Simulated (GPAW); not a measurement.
Write an ASE script for GPAW 26.7.0 that does the following.

```yaml
Task: single point
Functional: PBE
Potentials_or_basis: GPAW PAW data sets (gpaw-data 1.2.1)
Cutoff: 500 eV
Basis: pw
k_mesh: 7 × 7 × 4
Occupations: fermi-dirac, width 0.05 eV
Spin: no spin polarisation
Maxiter: 120
Convergence: default
```

Crystal: GaP.

```
Ga P
1.0
     3.84172    0.00000    0.00000
    -1.92086    3.32703    0.00000
     0.00000    0.00000    6.33293
Ga P
2 2
Direct
  0.33333 0.66667 0.00005
  0.66667 0.33333 0.50005
  0.33333 0.66667 0.37395
  0.66667 0.33333 0.87395
```

Measurements of this composition are mostly on another form, of space group No. 216.

The input as run:

run.py

```python
from ase import Atoms
from ase.dft.bandgap import bandgap
from ase.io import write
from ase.units import GPa
from gpaw import GPAW, PW

atoms = Atoms(['Ga', 'Ga', 'P', 'P'],
              cell=[[3.8417188846, 0.0, 0.0],
                    [-1.9208594423, 3.3270261483, 0.0],
                    [0.0, 0.0, 6.33293273]],
              scaled_positions=[[0.3333333333, 0.6666666667, 0.00005449],
                                [0.6666666667, 0.3333333333, 0.50005449],
                                [0.3333333333, 0.6666666667, 0.37394551],
                                [0.6666666667, 0.3333333333, 0.87394551]],
              pbc=True)

calc = GPAW(mode=PW(500),
            xc='PBE',
            kpts={'size': (7, 7, 4), 'gamma': True},
            occupations={'name': 'fermi-dirac', 'width': 0.05},
            nbands=18,
            maxiter=120,
            txt='gpaw.txt')
atoms.calc = calc
energy = atoms.get_potential_energy()
forces = atoms.get_forces()
stress = atoms.get_stress()
calc.write('gs.gpw')
write('result.traj', atoms)
print(f'Energy: {energy:.6f} eV')
print('Forces (eV/A):')
print(forces.round(4))
print('Stress (GPa):', (stress / GPa).round(3))
print('Fermi level:', round(calc.get_fermi_level(), 4), 'eV')
print(f'Gap: {bandgap(calc)[0]:.4f} eV, direct: {bandgap(calc, direct=True)[0]:.4f} eV')
```

Potentials or basis: GPAW PAW data sets (gpaw-data 1.2.1), pw.

Command:

```sh
$ OMP_NUM_THREADS=1 python run.py
```

Results of the run:

| Quantity | Value |
| --- | --- |
| Pressure | 4.6 GPa |
| Largest force | 0.013 eV/Å |
| Band gap on the k mesh | 1.41 eV, direct |

Caveat: the cutoff is short for stress and forces, so pressures can be off by a GPa or more; an odd mesh through Γ misses points on the zone boundary, where band edges often lie.

It took 17 s on 1 thread of Arm Neoverse V1, with other jobs on the host, peak memory 0.16 GiB.
